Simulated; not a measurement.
**Structure search for TeRh**

Method: DFT PBE, scalar-relativistic, plane waves, PAW. All cells share a 420 eV cutoff and Γ-centred k meshes spaced at most about 0.3 Å⁻¹ (about 0.25 or finer for metals, 2π included). No spin polarisation.

The zero of energy is the elements' standard structures at the same level; no fitted shifts are applied.

Temperature and zero-point effects are left out. Larger cells and other orderings weren't all tried, so the list isn't exhaustive. The k mesh leaves some 4 meV/atom of noise in the energy of each metallic cell. Spin–orbit coupling, which can matter for Te, is left out. The reference form of Te is held partly by dispersion forces, which this level lacks.

Invented guesses and database cells were relaxed alike, and ends that match in structure were merged. ΔE counts from the first row. Coordination counts Te atoms around Rh (those within 1.25 times the shortest such distance or 1.15 times the sum of covalent radii). The ends were matched against large subsets of the Crystallography Open Database and the Materials Project, so a missing match doesn't prove that a structure is unreported.

```csv
#,reached from,type and space group,atoms,Å³/atom,coordination,ΔE (meV/atom),gap on mesh (eV),in databases
1,a cell as deposited in COD,"nickel arsenide, P6_3/mmc (No. 194)",4,20.3,Rh 6,0,0.00,COD
2,HgS type (F-43m),"zinc blende, F-43m (No. 216)",2,25.9,Rh 4,237,0.00,no match
3,rock salt type (Fm-3m),"rock salt, Fm-3m (No. 225)",2,20.5,Rh 6,241,0.00,-
4,caesium chloride type (Pm-3m),"caesium chloride, Pm-3m (No. 221)",2,18.8,Rh 8,323,0.00,no match
```

The lowest: Space group P6_3/mmc (No. 194), hexagonal, a = 4.062 Å, c = 5.696 Å. Around Te lie 6 Rh at 2.74 Å; Rh is surrounded by 6 Te at 2.74 Å and 2 Rh at 2.85 Å. Its energy over the elements is −0.29 eV/atom. It is a structure that the Crystallography Open Database (COD) lists.

```
Te Rh
1.0
     4.06210    0.00000    0.00000
    -2.03105    3.51788    0.00000
     0.00000    0.00000    5.69614
Te Rh
2 2
Direct
  0.33333 0.66667 0.25000
  0.66667 0.33333 0.75000
  0.00000 0.00000 0.00000
  0.00000 0.00000 0.50000
```

The second: Space group F-43m (No. 216), cubic, a = 5.918 Å. Te has 4 Rh at 2.56 Å; around Rh lie 4 Te at 2.56 Å. Counting Te atoms around Rh, the first has Rh 6 and the second has Rh 4. Cells relaxed within their symmetry can be saddle points.

```yaml
crystal:
  lattice:
    - [0.00000, 2.95879, 2.95879]
    - [2.95879, 0.00000, 2.95879]
    - [2.95879, 2.95879, 0.00000]
  atoms:
    - { symbol: Te, position: [0.00000, 0.00000, 0.00000] }
    - { symbol: Rh, position: [0.75000, 0.75000, 0.75000] }
```

Some candidate types were left out of the draw beforehand, so a known form may be missing.
